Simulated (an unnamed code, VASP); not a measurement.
# One calculation of BiSe, two programs

INCAR

```
SYSTEM = BiSe
  PREC = Accurate
  ENCUT = 520
  EDIFF = 1E-6
  ISMEAR = 0
  SIGMA = 0.1
  LREAL = .False.
  LASPH = .True.
  NELM = 100
  ALGO = Fast
  ISIF = 2
  LWAVE = .False.
  LCHARG = .False.
  GGA = PE
  NBANDS = 18
```

Contents of KPOINTS:

```
regular mesh
0
Gamma
  6 6 6
  0 0 0
```

File POSCAR:

```
BiSe
1.0
    0.0000000000      2.9950000000      2.9950000000
    2.9950000000      0.0000000000      2.9950000000
    2.9950000000      2.9950000000      0.0000000000
Bi Se
1 1
Direct
    0.0000000000      0.0000000000      0.0000000000
    0.5000000000      0.5000000000      0.5000000000
```

Input for the unnamed code:

```yaml
crystal:
  lattice:
    - [0.0, 2.995, 2.995]
    - [2.995, 0.0, 2.995]
    - [2.995, 2.995, 0.0]
  atoms:
    - { symbol: Bi, position: [0.0, 0.0, 0.0] }
    - { symbol: Se, position: [0.5, 0.5, 0.5] }
basis:
  ecutwfc: 420
kpoints:
  mp_grid: { grid: [6, 6, 6] }
hamiltonian:
  xc: pbe
scf:
  occupations: { method: gaussian, width: 0.1 }
output:
  forces: true
  stress: true
  eigenvalues: true
```

Measurements of this composition are mostly on another form, of space group No. 164.

Alike in both runs: task single point; functional PBE; k mesh 6 × 6 × 6; occupations gaussian, width 0.1 eV; no spin polarisation.

|  | VASP | unnamed code |
| --- | --- | --- |
| version | VASP 6.6.1 | unnamed code |
| potentials or method | VASP PAW PBE potentials, release 64 (Bi_d, Se) | scalar-relativistic, plane waves, PAW |
| plane-wave cutoff (eV) | 520 | 420 |
| valence electrons in the cell | 21 | 31 |

```csv
,VASP,unnamed code,unnamed code less VASP
gap on the k mesh at the Fermi level (eV),none,none,-
pressure (GPa),5.8,5.8,0.00
```

A gap of «none» marks a metal or a gap that the smearing closes. The two sets of potentials don't hold the same shells in valence.

Caveats: spin-orbit coupling is left out, which moves the levels of the heavy elements.

Run times:

|  | unnamed code | VASP |
| --- | --- | --- |
| wall time | 2.1 s | not given |
| run on | 1 thread | 1 core |
| processor | Arm Neoverse N1 | Intel Xeon 6975P-C (Granite Rapids) |
| launch command | `dft run input.yaml --threads 1 --pin off --max-ram 2560MiB --backend cpu --events-out ev --progress --plain --runs-dir out` | `mpirun -np 1 vasp_std > vasp.out` |

Each time is that of a single run on a shared host, so it is rough. A time includes anything else that the run computed. The unnamed code was a development build. These times show the scale of the cost.
